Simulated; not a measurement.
# BaLiF3: the band gap up the ladder of functionals

One table from this session's results is given with a row withheld; the runs are named, their logs left out.

The runs shown are made with an electronic-structure code. PAW datasets, plane waves. (Simulation; spin polarisation is off.)

## The structure to begin with

The cell was relaxed beforehand with r2SCAN.

The symmetry is Pm-3m (No. 221, cubic); a = 3.981 Å in the conventional setting, 12.62 Å³ an atom. Ba has 12 F at 2.82 Å; Li has 6 F at 1.99 Å; F has 2 Li at 1.99 Å and 4 Ba at 2.82 Å.

Coordinates:

```xyz
5
Lattice="3.9811 0.0000 0.0000 0.0000 3.9811 0.0000 0.0000 0.0000 3.9811" Properties=species:S:1:pos:R:3 pbc="T T T"
Ba    0.0000    0.0000    0.0000
Li    1.9905    1.9905    1.9905
F     0.0000    1.9905    1.9905
F     1.9905    1.9905    0.0000
F     1.9905    0.0000    1.9905
```

The first run:

Contents of input.yaml:

```yaml
crystal:
  lattice:
    - [3.9810789225, 0.0, 0.0]
    - [0.0, 3.9810789225, 0.0]
    - [0.0, 0.0, 3.9810789225]
  atoms:
    - { symbol: Ba, position: [0.0, 0.0, 0.0] }
    - { symbol: Li, position: [0.5, 0.5, 0.5] }
    - { symbol: F, position: [0.0, 0.5, 0.5] }
    - { symbol: F, position: [0.5, 0.5, 0.0] }
    - { symbol: F, position: [0.5, 0.0, 0.5] }
kpoints:
  mp_grid: { grid: [6, 6, 6] }
  band_path:
    path:
      - [[0.0, 0.0, 0.0], [-4.68169365927e-50, 0.5, 1.612569508467e-35], [0.5, 0.5, -1.93508341016e-34], [0.0, 0.0, 0.0], [0.5, 0.5, 0.5], [-4.68169365927e-50, 0.5, 1.612569508467e-35]]
      - [[0.5, 0.5, 0.5], [0.5, 0.5, -1.93508341016e-34]]
    npoints: 10
hamiltonian:
  xc: pbe
scf:
  occupations: { method: fermi_dirac, width: 0.02 }
  n_extra_bands: 5
output:
  forces: true
  stress: true
  eigenvalues: true
```

Started as:

```
$ dft run input.yaml --threads 2 --pin off --max-ram 29491MiB --backend cpu --events-out ev --progress --plain --runs-dir out
```

Steps of the session up to this table: PBE bands along the symmetry lines; Single point with r2SCAN; HSE06; Single point with PBE+SOC; PBE0; LDA; Single point with DDH-PBE0; Single point with r2SCANh.

One table of the session follows, with a row left open; its other results are not shown here.

| level | gap (eV) |
| --- | --- |
| PBE | 6.74 |
| r2SCAN | 7.40 |
| HSE06 | 8.75 |
| PBE+SOC | 6.69 |
| PBE0 | ? |
| LDA | 6.58 |
| DDH-PBE0 | 11.00 |
| r2SCANh | 8.42 |

**Question.** Estimate the row for PBE0.

The run gave: gap (eV): 9.52. In the column «gap (eV)» it lies between HSE06 (8.75) and DDH-PBE0 (11.00).

Meshes: PBE 6×6×6, r2SCAN 6×6×6, HSE06 4×4×4, PBE+SOC 6×6×6, PBE0 4×4×4, LDA 6×6×6, DDH-PBE0 4×4×4, r2SCANh 4×4×4

LDA gives the least gap, 6.58 eV, and DDH-PBE0 the largest, 11.00 eV. Against HSE06, PBE is short by 2.01 eV, at 77 % of it, and r2SCAN 85 %. PBE0 lies 0.77 eV above HSE06, which differs from it by screening the long-range exchange.

Limits of these values: Warnings in the runs' records: stress scf threshold loose, stress exchange threshold loose.

Cost: 8 timed runs behind this (inputs of 5 atoms) took 1.2 to 52 s of wall time each (median 22 s), on 2 threads of AMD EPYC 7R13 (Zen 3), plus one NVIDIA H100 GPU for 5 of the runs. For example: LDA single point, 1.2 s on 2 threads; PBE band structure, 1.9 s on 2 threads; r2SCAN single point, 2.2 s on 2 threads; r2SCANh single point, 36 s on one NVIDIA H100 GPU, with 2 threads; HSE06 single point, 52 s on one NVIDIA H100 GPU, with 2 threads; PBE0 single point, 52 s on one NVIDIA H100 GPU, with 2 threads. This isn't a like-for-like benchmark. The hosts were shared with other jobs. The program was a development build.
